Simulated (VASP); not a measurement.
A run of VASP 6.6.1:

Contents of INCAR:

```
PREC     = Accurate       # precision mode
ENCUT    = 600            # plane-wave cutoff, eV
EDIFF    = 1E-7           # SCF threshold, eV
ISMEAR   = 0              # smearing method
SIGMA    = 0.03           # smearing width, eV
LREAL    = False          # projectors in reciprocal space
LASPH    = True           # aspherical terms in the spheres
NELM     = 80             # most SCF steps
ALGO     = Normal         # electronic algorithm
ISIF     = 3              # what is computed and relaxed
LWAVE    = False          # write WAVECAR
LCHARG   = False          # write CHGCAR
GGA      = PE             # functional
IVDW     = 12             # dispersion correction
IBRION   = 2              # ionic algorithm
NSW      = 90             # ionic steps
EDIFFG   = -0.005         # ionic threshold
LATTICE_CONSTRAINTS= .TRUE. .TRUE. .FALSE.
KPAR     = 4
```

File KPOINTS:

```
Automatic mesh
0
Gamma
  12 12 1
```

POSCAR

```
GaS                                     
1.0
    3.5891713201      0.0000000000      0.0000000000
   -1.7945856600      3.1083135391      0.0000000000
    0.0000000000      0.0000000000     22.6500000000
  S               Ga            
     2     2
Direct
     0.3333333300000021    0.6666666699999979    0.3975435695502986
     0.3333333300000021    0.6666666699999979    0.6024564304497012
     0.6666666699999979    0.3333333300000021    0.4458841951953111
     0.6666666699999979    0.3333333300000021    0.5541158048046889
```

Potentials or basis: VASP PAW PBE potentials, release 64 (S, Ga_d).

Run with:

```console
$ cat potpaw_PBE.64/S/POTCAR potpaw_PBE.64/Ga_d/POTCAR > POTCAR
$ mpirun -np 4 vasp_std > vasp.out
```

Hardware: 4 MPI ranks on Intel(R) Xeon(R) Platinum 8488C (Sapphire Rapids), on a shared host.

Q: How long does it take, and how much memory?

A: It took 2.5 min on 4 MPI ranks on Intel(R) Xeon(R) Platinum 8488C (Sapphire Rapids), on a shared host, peak memory 0.48 GiB a rank. Counts: scf iterations 25, k points 19, ion steps 1.
